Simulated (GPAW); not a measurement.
HfS3:

```
Hf S
1.0
     5.13401    0.00000    0.00000
     0.00000    3.59888    0.00000
    -1.20588    0.00000    9.08945
Hf S
2 6
Cartesian
  3.2474 0.8997 3.1690
  0.6807 2.6992 5.9205
  2.2129 2.6992 1.6184
  1.7153 0.8997 7.4711
  3.2481 2.6992 5.0165
  0.6800 0.8997 4.0730
  -0.3530 0.8997 7.4699
  4.2811 2.6992 1.6196
```

The cell is a database's computed one.

```yaml
Program: GPAW 26.7.0
Task: single point
Functional: PBE
Potentials_or_basis: GPAW PAW data sets (gpaw-data 1.2.1)
Cutoff: 600 eV
Basis: pw
k_mesh: 5 × 7 × 3
Occupations: fermi-dirac, width 0.05 eV
Spin: no spin polarisation
```

On this cell: pressure 2.2 GPa; largest force 0.512 eV/Å; band gap on the k mesh 1.12 eV, indirect (least direct gap 1.15 eV).

The same run follows on a disturbed copy (atoms moved at random, drawn with an rms of 0.05 Å):

```
CELL_PARAMETERS angstrom
5.13401 0.00000 0.00000
0.00000 3.59888 0.00000
-1.20588 0.00000 9.08945
ATOMIC_POSITIONS crystal
Hf 0.71310 0.25178 0.34515
Hf 0.28613 0.74491 0.65131
S 0.46377 0.74105 0.17946
S 0.52141 0.24482 0.82065
S 0.76669 0.74165 0.54682
S 0.23647 0.22554 0.44628
S 0.12529 0.25770 0.81920
S 0.87257 0.74049 0.18207
```

Question: What changes?

Answer: The energy moves by +13.2 meV/atom; pressure 3.3 GPa; largest force 1.287 eV/Å; band gap on the k mesh 1.11 eV, indirect (least direct gap 1.13 eV).

Forces on the atoms (eV/Å):
```
Hf  -0.267 -0.553  0.566
Hf   0.060  0.000 -0.564
S   -0.072  0.134 -0.288
S    1.260 -0.117  0.233
S   -0.251  0.101  0.558
S    0.105  0.432 -0.109
S   -1.227 -0.189  0.232
S    0.391  0.191 -0.629
```

Stress tensor (GPa, compression positive):
```
 3.27  0.13 -0.42
 0.13  3.20 -1.14
-0.42 -1.14  3.58
```

Caveats: spin-orbit coupling is left out, which moves the levels of the heavy elements; an odd mesh through Γ misses points on the zone boundary, where band edges often lie; this functional lacks dispersion, which binds the layers, so the pressure and a relaxed spacing across them are unreliable (some runs).

Cost: of two timed runs behind this (PBE single point; inputs of 8 atoms), the shorter needed 5 min of wall time and the longer 5.3 min, on one thread of Arm Neoverse V2. The hosts were shared with other jobs, which can slow a run.
